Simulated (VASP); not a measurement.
NbTe2:

```
CELL_PARAMETERS angstrom
3.72046 0.00000 0.00000
-1.86023 3.22202 0.00000
0.00000 0.00000 7.14827
ATOMIC_POSITIONS crystal
Nb 0.00000 0.00000 0.00000
Te 0.66667 0.33333 0.74563
Te 0.33333 0.66667 0.25437
```

Measurements of this composition are mostly on another form, of space group No. 12.

| Quantity | Value |
| --- | --- |
| Program | VASP 6.6.1 |
| Task | relaxation of cell and atoms |
| Functional | PBE |
| Dispersion | D3(BJ) |
| Potentials or basis | VASP PAW PBE potentials, release 64 (Nb_sv, Te) |
| Cutoff | 600 eV |
| k mesh | 9 × 9 × 4 |
| Occupations | gaussian, width 0.03 eV |
| Spin | collinear spin, ferromagnetic start |
| Starting moments | [-1.0, 0.0, 0.0] μB |

At the start: pressure -3.2 GPa; volume 28.56 Å³/atom.

Task: How do energy, volume and symmetry change on relaxing?

Result: Over 19 steps the energy falls by 41.4 meV/atom and the volume is 25.25 Å³/atom (-11.6 %); space group P-3m1 (No. 164, to 0.05 Å); moment 0.00 μB per cell.

Step by step:
```
step  energy change (eV)  largest force (eV/Å)  pressure (GPa)  volume (Å³)
   1              0.0000                0.0777           -3.19        85.69
   2             -0.0154                1.0153            3.43        78.83
   3             -0.0425                0.5814            0.23        81.76
   4             -0.0695                0.3624            0.08        80.54
   5             -0.0771                0.0982           -0.04        79.21
   6             -0.0776                0.1509           -0.01        79.47
   7             -0.0884                0.1117           -0.26        79.13
   8             -0.1117                0.0144           -0.83        78.06
   9             -0.1079                0.2856           -1.79        75.75
  10             -0.1196                0.0774           -1.07        77.27
  11             -0.1227                0.1388            0.65        75.48
  12             -0.1237                0.0676            0.08        76.05
  13             -0.1237                0.0639            0.06        76.08
  14             -0.1237                0.0608            0.03        76.11
  15             -0.1240                0.0418            0.02        75.97
  16             -0.1242                0.0023            0.05        75.66
  17             -0.1242                0.0048            0.08        75.71
  18             -0.1242                0.0173            0.07        75.80
  19             -0.1242                0.0092            0.01        75.74
```

Final structure:
```xyz
3
Lattice="3.6276 0.0000 0.0000 -1.8138 3.1416 0.0000 0.0000 0.0000 6.6460" Properties=species:S:1:pos:R:3 pbc="T T T"
Nb    0.0000    0.0000    0.0000
Te    1.8138    1.0472    4.8067
Te    0.0000    2.0944    1.8393
```

Run time: the PBE+D3(BJ) cell relaxation behind this (3 atoms in its input) took 15 min (wall time) on one MPI rank of Intel Xeon 6975P-C (Granite Rapids). Launch command: `mpirun -np 1 vasp_std > vasp.out`. The host was shared with other jobs, which can slow a run.
